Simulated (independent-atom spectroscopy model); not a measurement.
In₂Ag₂GeSe₆: ion backscattering

Material: In₂Ag₂GeSe₆, density 5.397 g/cm³ (from a DFT-relaxed cell). Calculated for a thin film: kinematic factor at the mean atomic weight, Rutherford cross section in the laboratory frame with L'Ecuyer screening, area = atoms × cross section. Energy loss, isotope splitting and nuclear resonances are left out, resolution is ideal, and atoms about as light as the ion give no peak.

Conditions: 2 MeV ⁷Li ions, scattering angle 160°.

```
energy (keV)  assignment  relative intensity  kinematic factor  cross section (b/sr)
        1373          Ge                14.7            0.6866                  3.09
        1416          Se               100.0            0.7078                  3.50
        1553          Ag                63.9            0.7767                  6.70
        1577          In                69.4            0.7887                  7.29
```
